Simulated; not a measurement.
# Stress against strain in BaSi$_{2}$

```yaml
crystal:
  lattice:
    - [4.04700, 0.00000, 0.00000]
    - [-2.02350, 3.50480, 0.00000]
    - [0.00000, 0.00000, 5.33000]
  atoms:
    - { symbol: Ba, position: [0.00000, 0.00000, 0.00000] }
    - { symbol: Si, position: [0.33333, 0.66667, 0.43200] }
    - { symbol: Si, position: [0.66667, 0.33333, 0.56800] }
```

Atoms are numbered in the order listed.

The cell comes from COD entry 1527353, which wasn't checked; take it as a given geometry.

No spin–orbit coupling, which matters for the heavy atoms here.

These are results of an electronic-structure code, DFT, LDA, all-electron LAPW, scalar-relativistic, not measurements.

Settings: a Γ-centred 12×12×8 k mesh, Fermi–Dirac smearing of 0.08 eV, basis error target 1 meV/atom, no spin polarisation.

The strain is applied along the Cartesian axes of the cell as listed (the other components stay zero). Fractional coordinates are held (clamped ions).

σ is the change of stress from the unstrained cell, whose pressure is -2.63 GPa (positive in compression); in σ tension is positive, so slopes are stress–strain coefficients at that pressure. In a metal the k mesh adds noise.

Only quantities that a quadratic follows smoothly over the whole series are listed; rougher ones are left out.

```
    εzz  σzz (GPa)  σxx (GPa)
-0.0200      -1.63      -0.55
-0.0100      -0.79      -0.26
 0.0000       0.00       0.00
 0.0200       1.46       0.46
```

Task: Fit the series and read off the stiffness at zero strain.

Result: Least-squares fits y = p0 + p1 x + p2 x² to the rows give σzz (GPa): p1 = 77.2, p2 = -220; σxx (GPa): p1 = 25.2, p2 = -120. So C33 = 77 GPa and C13 = 25 GPa, for these axes.

Task: One run, at εzz = 0.0100, is withheld. Predict its row.

Result: The fits give 0.75, 0.24; the run gave 0.75, 0.24.

Run times: 5 timed runs behind this (inputs of 3 atoms) needed 29 to 55 s of wall time each (median 52 s), on one thread of Arm Neoverse V1 or Intel Xeon 6975P-C (Granite Rapids). Launch command: `dft run input.yaml --threads 1 --pin off --max-ram 4096MiB --backend cpu --events-out ev --progress --plain --runs-dir out`. The hosts were shared, so the times are rough. The program was a development build.
